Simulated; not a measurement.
A sound run on ZnNi (Pm-3m), no spin polarisation (DFT, PBE, PAW with the program's default frozen-core files, scalar-relativistic):

```yaml
crystal:
  lattice:
    - [2.9083, 0.0, 0.0]
    - [0.0, 2.9083, 0.0]
    - [0.0, 0.0, 2.9083]
  atoms:
    - { symbol: Zn, position: [0.5, 0.5, 0.5] }
    - { symbol: Ni, position: [0.0, 0.0, 0.0] }
kpoints:
  mp_grid: { grid: [11, 11, 11] }
scf:
  occupations: { method: fermi_dirac, width: 0.05 }
  lower_state_search: "off"
hamiltonian:
  xc: pbe
  pseudopotentials: { kind: paw }
output:
  forces: true
  stress: true
  eigenvalues: true
```

It converged in 6 iterations. The run has no spin polarisation. Pressure -2.51 GPa.

The input is then changed, output keys apart:

```diff
+  hubbard: { sites: [{ species: Ni, l: d, u_eff: 3.0 }], double_counting: amf }
+basis:
+  ecutwfc: "25.7 Ry"
```

Task: What happens?

Result: The calculation finished and met its thresholds. Free energy -9159.2096 eV against -9159.2244 eV (not comparable, since the functional, the files or the filling changed), cell moment 0.00 μB, pressure -2.38 GPa. These settings were drawn wide on purpose, so the numbers show their effect and aren't offered as converged values.
```
Warning: basis.ecutwfc = 349.6663132609458 eV is below the records' recommended 420 eV, and the density's cutoff is lower with it unless basis.ecutrho_ratio is high enough to keep the records' density cutoff: compare with a run at a higher cutoff
Zn: projections on atomic orbitals take those of the free atom [Ar] 3d10 4s2, of charge +0.00 (hamiltonian.pseudopotentials.projection_atoms); the dataset's partial waves leave at most 6.8e-7 of an orbital's norm unspanned inside its sphere
Ni: projections on atomic orbitals take those of the free atom [Ne] 3s2 3p6 3d8 4s2, of charge +0.00 (hamiltonian.pseudopotentials.projection_atoms); the dataset's partial waves leave at most 1.6e-6 of an orbital's norm unspanned inside its sphere
Engine: dft
Pseudopotentials: kind: paw
Pseudopotential: Zn, paw, valence charge 12, recommended cutoff 420 eV (normal), Zn.paw
Pseudopotential: Ni, paw, valence charge 18, recommended cutoff 420 eV (normal), Ni.paw
Functional definition: PBE
  parameter kappa = 0.804
  parameter beta = 0.06672455060314922
  exchange = pbe_x(kappa = kappa, mu = beta*pi^2/3)
  correlation = pbe_c(beta = beta)
Crystal: 2 atoms, lattice volume = 24.599 Å³
Basis set: ecut = 349.6663132609458 eV, 365 PW (Γ), exchange–correlation on 36×36×36 points (8 copies of the dense FFT grid, shifted against one another)
Bands: 19, of which v1, the nominal top of the filled ones, is band 15 counted from 1 (14 counted from 0)
Symmetry: 48 space group operations
Space group: Pm-3m (ITA 221), of the structure as read, at distance tolerance 2.9e-5 Å
k-points: 56 of 1331
Non-local potential: Zn, projectors of the file, l = 0: 2, l = 1: 2, l = 2: 3, l = 3: 1
Non-local potential: Ni, projectors of the file, l = 0: 3, l = 1: 2, l = 2: 3, l = 3: 1
[...]
  E_smearing   = -0.012436  (= −TS)
  E_closure    = 0.000000  (closes the sum)
  Σ components = -9159.209624   (vs F -9159.209624, Δ=0.00e0)
DFT+U double counting: amf (around mean field; hamiltonian.hubbard.double_counting)
--- Forces (eV/Å), atoms counted from 1 ---
  atom   1  Zn     0.00000000     0.00000000     0.00000000
  atom   2  Ni    -0.00000000     0.00000000     0.00000000
  max |Σ_I F_I| component: 2.72e-29 eV/Å
--- Stress (GPa, compression-positive) ---
       -2.383989      -0.000000       0.000000
       -0.000000      -2.383989       0.000000
        0.000000       0.000000      -2.383989
  P = ⅓ Tr σ = -2.3840 GPa (-23.840 kbar)
--- Band table (eV; the first three rows and the last of 56) ---
  k-point 0: bands = ["-88.2087", "-48.6100", "-48.6100", "-48.6100", "4.7422", "7.2147", "7.2147", "7.9628", "7.9628", "7.9628", "12.6649", "12.6649", "13.7159", "13.7159", "13.7159", "21.7866", "21.7866", "21.7866", "27.1309"]
  k-point 1: bands = ["-88.2086", "-48.6118", "-48.6100", "-48.6100", "4.8961", "7.2324", "7.2492", "7.9482", "7.9482", "7.9693", "12.6561", "12.6711", "13.6460", "13.6460", "13.7099", "20.5399", "22.0391", "22.0391", "27.1920"]
  k-point 2: bands = ["-88.2083", "-48.6161", "-48.6096", "-48.6096", "5.3485", "7.2804", "7.3500", "7.9098", "7.9098", "7.9869", "12.6355", "12.6546", "13.4699", "13.4699", "13.6939", "18.3412", "22.7641", "22.7641", "27.3914"]
  k-point 55: bands = ["-88.2051", "-48.6260", "-48.6260", "-48.6259", "7.3407", "7.3598", "7.3598", "8.2510", "8.2510", "11.4238", "11.5740", "11.5740", "14.1557", "14.1557", "18.1315", "19.4577", "19.4646", "19.4646", "21.2469"]
Occupation matrices written to <dir>
```

Of two timed runs behind this (inputs of 2 atoms), the shorter took 1.6 s of wall time and the longer 3.3 s, on one thread of Arm Neoverse V1. Launch command: `dft run input.yaml --threads 1 --pin off --max-ram 3072MiB --backend cpu --events-out ev --progress --plain --runs-dir out`. The hosts were shared with other jobs. The program was a development build.
